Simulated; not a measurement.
## What internal relaxation does to the elastic constants of InGa3N4

All numbers below come from DFT PBEsol, scalar-relativistic, plane waves, PAW. Cutoff 420 eV, 12×12×4 k-points (Γ-centred), fixed occupations. No spin polarisation.

Relaxed structure:
```
In Ga N
1.0
     3.26399    0.00000    0.00000
    -1.63200    2.82670    0.00000
     0.00000    0.00000   10.71357
In Ga N
1 3 4
Direct
  0.00000 0.00000 0.99786
  0.66667 0.33333 0.25936
  0.66667 0.33333 0.73801
  0.00000 0.00000 0.49855
  0.66667 0.33333 0.07984
  0.66667 0.33333 0.55610
  0.00000 0.00000 0.31671
  0.00000 0.00000 0.79536
```

Clamped-ion constants (GPa, Voigt order; atoms follow the strain homogeneously):
```
353.7  92.2  62.1  10.6   0.0   0.0
 92.2 353.7  62.1 -10.6   0.0   0.0
 62.0  62.0 408.9   0.0   0.0   0.0
 10.6 -10.6   0.0  95.3   0.0   0.0
  0.0   0.0   0.0   0.0  95.3  10.6
  0.0   0.0   0.0   0.0  10.6 130.8
```

Problem. What are the constants once the atoms relax in each strained cell?

Solution.
C11 = 289.2, C12 = 113.3, C13 = 93.2, C14 = -0.8, C22 = 289.2, C23 = 93.2, C24 = 0.8, C33 = 347.9, C44 = 70.6, C55 = 70.6, C56 = -0.8, C66 = 88.0 GPa; the others vanish.
The Voigt shear modulus goes from 124.3 to 87.6 GPa and the Voigt bulk modulus from 172.1 to 169.5 GPa. Relaxation subtracts ΛᵀK⁻¹Λ/V, with Λ the forces that a strain puts on the atoms and K the zone-centre force constants. At a stable cell this can only lower the diagonal constants, and it acts only for strains that share their symmetry with an optical mode; elsewhere, and where the coupling is weak, the constants hardly move.

Cost: 2 runs of about 56 core-minutes in all, on Intel Xeon Processor @ 2.50GHz (Skylake/Cascade Lake), Oxide Virtual Turin-like Processor (Zen 5) (shared hosts).